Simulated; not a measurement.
# AlBO3: the cost of one run

Computed with an electronic-structure code (reference: DFT PBE, plane waves, PAW, scalar-relativistic, no spin polarisation, unless a step's input says otherwise).

### 1 The structure to begin with

The structure is trigonal, space group R-3c (No. 167). Conventional cell: a = 4.521 Å, b = 4.521 Å, c = 13.921 Å, α = 90.00°, β = 90.00°, γ = 120.00°. Around Al (site symmetry -3) lie 6 O at 1.95 Å. B (site symmetry 32) has 3 O at 1.40 Å as nearest neighbours. O (site symmetry 2) has 1 B at 1.40 Å and 2 Al at 1.95 Å as nearest neighbours.

Structure file:

```cif
data_structure
_symmetry_space_group_name_H-M 'R-3c:H'
_symmetry_Int_Tables_number 167
_cell_length_a 4.5210
_cell_length_b 4.5210
_cell_length_c 13.9210
_cell_angle_alpha 90.000
_cell_angle_beta 90.000
_cell_angle_gamma 120.000
_cell_volume 246.41
loop_
_atom_site_label
_atom_site_type_symbol
_atom_site_symmetry_multiplicity
_atom_site_Wyckoff_symbol
_atom_site_fract_x
_atom_site_fract_y
_atom_site_fract_z
_atom_site_occupancy
Al1 Al 6 b 0.00000 0.00000 0.50000 1
B1 B 6 a 0.33333 0.66667 0.41667 1
O1 O 18 e 0.02426 0.66667 0.41667 1
```

### 2 Reference

File input.yaml:

```yaml
crystal:
  lattice:
    - [4.520955, 0.0, 0.0]
    - [-2.260478, 3.915268, 0.0]
    - [-2.260478, 1.305089, 4.640334]
  atoms:
    - { symbol: Al, position: [0.0, 0.0, 0.0] }
    - { symbol: Al, position: [0.5, 0.5, 0.5] }
    - { symbol: B, position: [0.25, 0.75, 0.75] }
    - { symbol: B, position: [0.75, 0.25, 0.25] }
    - { symbol: O, position: [0.94093, 0.75, 0.75] }
    - { symbol: O, position: [0.25, 0.44093, 0.75] }
    - { symbol: O, position: [0.55907, 0.05907, 0.75] }
    - { symbol: O, position: [0.05907, 0.25, 0.25] }
    - { symbol: O, position: [0.75, 0.55907, 0.25] }
    - { symbol: O, position: [0.44093, 0.94093, 0.25] }
  symmetry: { tolerance: 0.0003 }
kpoints:
  mp_grid: { grid: [5, 5, 5], shift: [0, 0, 0] }
magnetization:
  spin_polarized: false
scf:
  occupations: { method: fermi_dirac }
hamiltonian:
  pseudopotentials: { kind: paw }
  xc: pbe
basis:
  ecutwfc: 420
output:
  forces: true
  stress: true
  eigenvalues: true
  write_density: true
  write_potential: true
  elf: true
  volumetric_format: npy
```

Command:

```bash
$ dft run input.yaml --threads 1 --pin off --max-ram 2560MiB --backend cpu --events-out ev --progress --plain --runs-dir out
```

Q: Estimate wall time and peak memory on 1 thread of an x86-64 CPU, shared host.

About 4.1 s, with a peak of 0.49 GiB.
